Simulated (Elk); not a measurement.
HgSe: equation of state with LDA

**Measured values to compare with.**

“The pseudo-binary mercury chalcogenide alloy HgSe0.7S0.3 at high pressure: a mechanism of the zinc blende/cinnabar reconstructive phase transition”, 2002, arxiv:cond-mat/0209548 quotes, for a bulk crystal of HgSe: bulk modulus 51.6 ± 0.2 GPa.

Crystal: HgSe.

```
Hg Se
1.0
     0.00000    3.03900    3.03900
     3.03900    0.00000    3.03900
     3.03900    3.03900    0.00000
Hg Se
1 1
Direct
  0.00000 0.00000 0.00000
  0.75000 0.75000 0.75000
```

```
Program             : Elk 11.2.3 (patched build)
Task                : equation of state
Functional          : LDA
Potentials or basis : APW+lo converged
rgkmax              : 10
k mesh              : 8 × 8 × 8
Occupations         : fermi-dirac, width 0.05 eV
Spin                : no spin polarisation
Muffin-tin radii    : Hg 2.51, Se 2.15 bohr
gmaxvr              : 20
lmaxapw             : 10
lmaxo               : 8
nrmtscf             : 1.5
nxlo                : 2
lorbcnd             : yes
nempty              : 8
epspot              : 1e-06
epsengy             : 1e-05
maxscl              : 120
tforce              : yes
```

```json
{
 "Equilibrium volume": "27.89 Å³/atom",
 "Bulk modulus": "58 GPa",
 "Pressure derivative of the bulk modulus": "4.9"
}
```

Energy against volume, from the lowest point:
```csv
volume (Å³/atom),energy (meV/atom)
26.383,16.20
26.944,6.01
27.505,0.78
28.067,0.00
28.628,3.16
29.189,9.78
29.751,19.51
```

All runs of the series together: 5.4 min on 4 threads of Intel(R) Xeon(R) 6975P-C (Granite Rapids), with other jobs on the host.

Against the measured bulk modulus of HgSe, 51.6 GPa (quoted in “The pseudo-binary mercury chalcogenide alloy HgSe0.7S0.3 at high pressure: a mechanism of the zinc blende/cinnabar reconstructive phase transition”, 2002, arxiv:cond-mat/0209548), the calculated 58 GPa is off by +12.0 %. The fit is for a static lattice scaled at fixed shape and fixed fractional positions.

The run has no spin-orbit coupling, so splittings on Hg are missing. LDA usually gives volumes a few per cent too small.
